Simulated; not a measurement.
**Electron–phonon coupling and T_c of SnAs, calculated with an electronic-structure code**

Space group Fm-3m (No. 225), 2 atoms in the cell of the first input below: a = 4.104 Å, b = 4.104 Å, c = 4.104 Å, α = 60.00°, β = 60.00°, γ = 60.00°.

The structure is a measured one, not always of the ambient phase, relaxed without spin–orbit coupling to zero pressure (pressure 0.0 GPa with this functional, without spin–orbit coupling). Functional: PBE.

Input:

```yaml
crystal:
  lattice:
    - [0.0, 2.9022801836, 2.9022801836]
    - [2.9022801836, 0.0, 2.9022801836]
    - [2.9022801836, 2.9022801836, 0.0]
  atoms:
    - { symbol: Sn, position: [0.0, 0.0, 0.0] }
    - { symbol: As, position: [0.5, 0.5, 0.5] }
basis:
  ecutwfc: 420
  ecutrho_ratio: 4
kpoints:
  mp_grid: { grid: [10, 10, 10] }
hamiltonian:
  xc: pbe
scf:
  occupations: { method: methfessel_paxton, width: 0.2 }
output: {}
phonons:
  supercell: [2, 2, 2]
  qpath:
    path:
      - [[0.0, 0.0, 0.0], [0.5, 0.0, 0.5], [0.625, 0.25, 0.625]]
      - [[0.375, 0.375, 0.75], [0.0, 0.0, 0.0], [0.5, 0.5, 0.5], [0.5, 0.25, 0.75], [0.5, 0.0, 0.5]]
    npoints: 6
  electrical_resistivity: { mesh: [20, 20, 20], temperatures: [50, 100, 200, 300, 500] }
  superconductivity: { mesh: [20, 20, 20], eliashberg_equations: false }
```

```bash
dft run input.yaml --threads 8 --pin off --max-ram 15360MiB --backend cpu --events-out ev --progress --plain --runs-dir out
```

Time: 2.1 min on 8 threads of Intel(R) Xeon(R) Processor @ 2.50GHz (Skylake/Cascade Lake) (shared host), peak memory 2.8 GiB.

On the finest mesh λ = 0.5534, ω_log = 12.732 meV, N(E_F) = 0.336 states per eV, spin and cell. λ by mesh: 20×20×20 0.553, 10×10×10 0.576, 5×5×5 0.965.

Q: What T_c does McMillan's formula in the Allen–Dynes form give for μ* = 0.10?

A: T_c = (ω_log/1.2) exp[−1.04(1+λ)/(λ − μ*(1+0.62λ))] = (147.75 K/1.2) × exp(−1.6155/0.4191) = 2.61 K. λ still moved by 4 % between the two finest meshes, so T_c isn't settled to the digits shown. By mesh, finest first, the same formula gives 2.61, 2.99, 9.84 K.

| μ* | McMillan (K) | Allen–Dynes with strong-coupling factors (K) |
| --- | --- | --- |
| 0.08 | 3.29 | 3.37 |
| 0.10 | 2.61 | 2.67 |
| 0.12 | 2.00 | 2.05 |
| 0.13 | 1.73 | 1.77 |
| 0.14 | 1.48 | 1.51 |
| 0.16 | 1.04 | 1.06 |
| 0.20 | 0.42 | 0.43 |

Caveats: no spin-orbit coupling, which matters for these elements; small supercell, couplings not converged in it; with so small a supercell and a typed μ*, T_c can miss a measured one by a factor of two or more; λ is not converged in the mesh, and T_c depends on it steeply.

With λ = 0.5534 on the finest mesh, SnAs falls in the weak-to-intermediate coupling range, in keeping with its known phonon-mediated superconductivity at a few kelvin. The metallicity follows from electron count: SnAs has one valence electron fewer per formula unit than the semiconducting rocksalt tin chalcogenides, which leaves holes in bands of mixed Sn s and As p character. These bands are broad, which probably accounts for the modest N(E_F) and helps keep λ moderate, while the heavy atoms favour a low phonon energy scale and hence a small prefactor in T_c.

The steep fall of T_c with μ*, from 3.29 to 0.42 K in McMillan's form, reflects the Coulomb repulsion cancelling a growing share of a modest attraction in the exponent. The strong-coupling factors change little in any row, as expected at this λ. The totals don't show which phonons carry the coupling, so they can't tell whether Sn–As bond stretching or softer acoustic motion drives the pairing.
